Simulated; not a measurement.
The following input was run with an electronic-structure code.

```yaml
crystal:
  lattice:
    - [-1.5779947189, 1.5779947189, 4.0898728531]
    - [1.5779947189, -1.5779947189, 4.0898728531]
    - [1.5779947189, 1.5779947189, -4.0898728531]
  atoms:
    - { symbol: Al, position: [0.3239166925, 0.3239166925, 0.0] }
    - { symbol: Al, position: [0.6760833075, 0.6760833075, 0.0] }
    - { symbol: Os, position: [0.0, 0.0, 0.0] }
basis:
  ecutwfc: 420
kpoints:
  mp_grid: { grid: [16, 16, 16] }
hamiltonian:
  xc: pbe
scf:
  occupations: { method: gaussian, width: 0.05 }
output:
  forces: true
  stress: true
  eigenvalues: true
```

It can be run as
```bash
dft run input.yaml --threads 1 --pin off --backend cpu --events-out ev --progress --plain --runs-dir out  # memory cap (--max-ram) not shown
```

Theory: DFT PBE, scalar-relativistic, plane waves, PAW.

From the run's log, abridged:

```
Pseudopotentials: kind: paw
Pseudopotential: Al, paw, valence charge 3, recommended cutoff 420 eV (normal)
Pseudopotential: Os, paw, valence charge 16, recommended cutoff 420 eV (normal)
Functional definition: PBE
Crystal: 3 atoms, lattice volume = 40.736 Å³
Basis set: ecut = 420 eV, 793 PW (Γ), FFT grids on a1+a3, a2+a3, a3, exchange–correlation on 48×48×64 points (8 copies of the dense FFT grid, shifted against one another)
Bands: 15, of which v1, the nominal top of the filled ones, is band 11 counted from 1 (10 counted from 0)
Symmetry: 16 space group operations
Space group: I4/mmm (ITA 139), of the structure as read, at distance tolerance 3.4e-5 Å
k-points: 349 of 4096
Initial density: superposition of atomic densities (neutral atoms: chi_scale 0, normalization atom), corrected by the library's trained network
Initial wavefunctions: pseudopotential atomic-orbital guess
Functional: x = pbe(κ = 0.804, μ = 0.21951497), c = pbe(β = 0.06672455)
SCF iter   1: F=—  HF=-12460.889120 eV  |F-HF|=—  |Δ(HF+E_count)|=         —  Δρ=3.75e-3  dr2=3.40e-3  ethr=1.77e-3  ⟨swp⟩=5.3  Hψ=28362  notcnv=0
SCF iter   2: F=—  HF=-12460.888563 eV  |F-HF|=—  |Δ(HF+E_count)|=   5.57e-4  Δρ=1.44e-3  dr2=4.40e-4  ethr=1.55e-5  ⟨swp⟩=2.2  Hψ=10337  notcnv=0
SCF iter   3: F=—  HF=-12460.888638 eV  |F-HF|=—  |Δ(HF+E_count)|=   7.49e-5  Δρ=2.43e-4  dr2=8.85e-6  ethr=2.00e-6  ⟨swp⟩=2.6  Hψ=8741  notcnv=0
SCF iter   4: F=—  HF=-12460.888594 eV  |F-HF|=—  |Δ(HF+E_count)|=   4.39e-5  Δρ=5.42e-5  dr2=5.89e-7  ethr=4.02e-8  ⟨swp⟩=2.3  Hψ=9070  notcnv=0
SCF iter   5: F=-12460.888594 eV  HF=-12460.888594 eV  |F-HF|=1.14e-9  |Δ(HF+E_count)|=   3.28e-7  Δρ=5.25e-6  dr2=3.66e-9  ethr=2.68e-9  ⟨swp⟩=2.4  Hψ=8182  notcnv=0
SCF iter   6: F=-12460.888594 eV  HF=-12460.888594 eV  |F-HF|=1.82e-12  |Δ(HF+E_count)|=   1.43e-9  Δρ=8.71e-7  dr2=1.30e-10  ethr=1.66e-11  ⟨swp⟩=1.4  Hψ=14908  notcnv=0
SCF 1 converged in 6 iterations: F = -12460.888594 eV  dr2 = 1.30e-10
SCF converged after 6 iterations
Free energy (F): -12460.888594 eV
Harris-Foulkes:  -12460.888594 eV  (|F-HF|=1.82e-12)
Internal energy: -12460.888594 eV  (E = F + TS)
E sigma→0 (E₀):  -12460.888594 eV
Fermi energy:    15.173741 eV
--- Per-component energies (eV) ---
  E_band       = -165.255077
  E_kinetic    = 615.733204
  E_local      = -1556.173358  (includes V_loc(G=0)·N_el)
  E_nonlocal   = 18.774581
  E_hartree    = 660.299629
  E_xc         = -349.539745
  E_vxc        = -346.313634  (∫ρ·V_xc dr)
  E_paw        = -9947.445123  (= ΣΔE_a)
  E_vpaw       = -217.874857  (= ΣTr[D̂ρ^β])
  E_aug_tail   = -0.000070  (compensation charges beyond the density's cutoff)
  E_ewald      = -1902.537713
  E_smearing   =  0.000000  (= −TS)
--- Forces (eV/Å), atoms counted from 1 ---
  atom   1  Al     0.00000000     0.00000000     2.23675996
  atom   2  Al     0.00000000     0.00000000    -2.23675996
  atom   3  Os     0.00000000     0.00000000     0.00000000
--- Stress (GPa, compression-positive) ---
        9.123256       0.000000       0.000000
        0.000000       9.123256       0.000000
        0.000000       0.000000       2.971658
  P = ⅓ Tr σ = 7.0727 GPa (70.727 kbar)
--- Band table (eV; the first three rows and the last of 349) ---
  k-point 0: bands = ["-70.5753", "-30.0145", "-30.0145", "-29.9954", "3.4945", "9.6398", "11.4120", "13.0413", "13.0413", "13.2964", "14.7441", "18.4374", "19.0027", "21.3421", "21.3421"]
  k-point 1: bands = ["-70.5750", "-30.0188", "-30.0185", "-29.9946", "3.6246", "9.7586", "11.4758", "12.5397", "12.8129", "13.8513", "14.5419", "18.3992", "18.9092", "20.6281", "20.9955"]
  k-point 2: bands = ["-70.5742", "-30.0310", "-30.0301", "-29.9922", "4.0096", "10.0987", "11.6682", "12.0423", "12.2464", "13.9725", "14.4540", "18.2934", "18.7162", "19.8072", "20.4345"]
  k-point 348: bands = ["-70.5752", "-30.0146", "-30.0146", "-29.9984", "5.6433", "6.3091", "11.1488", "12.1582", "13.8231", "13.8231", "14.8011", "17.5230", "17.5230", "20.9810", "22.2336"]
```

The calculation finished and met its thresholds.

Spin–orbit coupling is left out, which can shift energies with elements as heavy as these.

Timing: the PBE single point behind this (3 atoms in its input) took 11 s on one thread (processor not recorded). The program was a development build.
